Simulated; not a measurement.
# BrCl (Cmcm), a sublattice moved along a line

All numbers below come from an electronic-structure code, DFT LDA, scalar-relativistic, plane waves, PAW. Settings: plane waves to 420 eV, k-mesh 8×8×4 (Γ-centred), Gaussian smearing 0.05 eV. No spin polarisation. Energies are free energies at this smearing, counted from the undisturbed cell; pressure is positive in compression.

Reference structure (as given, not relaxed at this level; it stands at -1.9 GPa, and it needn't be the usual structure):

```
Br Cl
1.0
     3.93887   -2.46376    0.00000
     3.93887    2.46376    0.00000
     0.00000    0.00000    7.81070
Br Cl
2 2
Direct
  0.00000 0.00000 0.00000
  0.00000 0.00000 0.50000
  0.28665 0.71335 0.25000
  0.71335 0.28665 0.75000
```

The cell holds chains and no dispersion correction was added, so their binding is poorly described.

Every Br atom is moved by x along the Cartesian unit vector (0.707, -0.707, 0.000); the cell and all other atoms stay fixed.

| x (Å) | ΔE (meV/cell) | force along x on the moved atoms (eV/Å) | pressure (GPa) | gap on the mesh (eV) |
| --- | --- | --- | --- | --- |
| -0.3000 | 311.1 | 1.93 | -1.5 | 1.37 |
| -0.1500 | 82.1 | ? | -1.8 | ? |
| 0.0000 | 0.0 | 0.00 | -1.9 | 1.66 |
| 0.2250 | 180.6 | -1.54 | -1.7 | 1.50 |

(1) Give the withheld values.

Answers

(1) force along x on the moved atoms (eV/Å) at x (Å) = -0.1500: 1.07; gap on the mesh (eV) at x (Å) = -0.1500: 1.60.

Cost: 4 of the runs behind this (LDA single point; inputs of 4 atoms) needed 10 to 29 s of wall time each, on one thread (processor not recorded). Launch command: `dft run input.yaml --threads 1 --pin off --max-ram 1228MiB --backend cpu --events-out ev --progress --plain --runs-dir out`. The program was a development build.
